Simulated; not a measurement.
## What is wrong with this input? (Mg)

Someone meant to compute Mg with PBE, plane waves and PAW and wrote this input.

```yaml
crystal:
  lattice:
    - [-1.83599163, 1.83599163, 1.67940402]
    - [1.83599163, -1.83599163, 1.67940402]
    - [1.83599163, 1.83599163, -1.67940402]
  atoms:
    - { symbol: Mg, position: [0.0, 0.0, 0.0] }
basis:
  ecutwfc: 420
kpoints:
  mp_grid: { grid: [16, 16, 16] }
hamiltonian:
  xc: pbe
  hubbard: { sites: [{ species: Mg, l: d, u_eff: 4.0 }] }
scf:
  occupations: { method: gaussian, width: 0.1 }
output:
  forces: true
  stress: true
  eigenvalues: true
```

Output, shortened:

```text
Error: inconsistent input (hamiltonian.hubbard.sites[].l, hamiltonian.hubbard.sites[].shell): the file of Mg doesn't list 3d, and it can't be added: PBE doesn't bind the shell 3d of the free atom, whose level lies at +0.58 eV. Type an atom or ion with it (hamiltonian.pseudopotentials.projection_atoms), take another file or name another shell
```

Task: Name the fault and the cure.

Result: The fault is a Hubbard U on a shell that the atom lacks. The term needs an orbital to project on. The cure is the entry removed.

Mended input, as a difference:

```diff
 hamiltonian:
-  hubbard: { sites: [{ species: Mg, l: d, u_eff: 4.0 }] }
```

Result of the mended run: a pressure of 0.56 GPa, no gap.

This form isn't the element's structure at ambient conditions.